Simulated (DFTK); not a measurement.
SnS under changes of volume

One of the cells (24.389 Å³/atom); the others are scaled copies at fixed shape and fractional positions:

```
Sn S
1.0
     0.00000    2.90000    2.90000
     2.90000    0.00000    2.90000
     2.90000    2.90000    0.00000
Sn S
1 1
Direct
  0.50000 0.50000 0.50000
  0.00000 0.00000 0.00000
```

Measurements of this composition are mostly on another form, of space group No. 62.

```yaml
Program: DFTK 0.8.2
Functional: PBEsol
Potentials_or_basis: dojo.nc.sr.pbesol.v0_4_1.standard.upf (PBEsol)
Cutoff: 980 eV
k_mesh: 8 × 8 × 8
Occupations: fermi-dirac, width 0.05 eV
Spin: no spin polarisation
```

```csv
volume (Å³/atom),energy over the lowest point (meV/atom),pressure (GPa),gap on the mesh (eV)
22.926,4.22,2.1,0.73
23.413,0.07,0.7,0.71
23.901,0.00,-0.6,0.68
24.389,3.59,-1.8,0.66
24.877,?,?,?
25.365,20.37,-3.7,0.53
25.852,32.94,-4.5,0.44
```

Problem. What does the run at 24.877 Å³/atom give?

Solution. Energy over the lowest point 10.50 meV/atom; pressure -2.8 GPa; gap on the mesh 0.62 eV.

Worked out: A Birch-Murnaghan fit of order 3 (a polynomial in V^(-2/3)) to the other rows has its minimum at 23.66 Å³/atom with B0 = V·E''(V) = 61 GPa and B' = 4.0. It gives 10.49 meV/atom at 24.877 Å³/atom, against the run's 10.50, and -dE/dV = -2.8 GPa, against -2.8. A parabola through the other rows of the gap, of slope -3.17 eV per unit of ln V there, gives 0.59 eV, against the run's 0.62.

Energies are extrapolated to zero smearing.

Caveats: spin-orbit coupling is left out, which moves the levels of the heavy elements.

A mesh can miss the band edges.

Timing: 7 timed runs behind this (PBEsol single point; inputs of 2 atoms) took 36 to 40 s of wall time each (median 37 s), on one thread of Intel Xeon 6975P-C (Granite Rapids). Launch command: `julia --threads=1 run.jl`. The hosts were shared with other jobs.
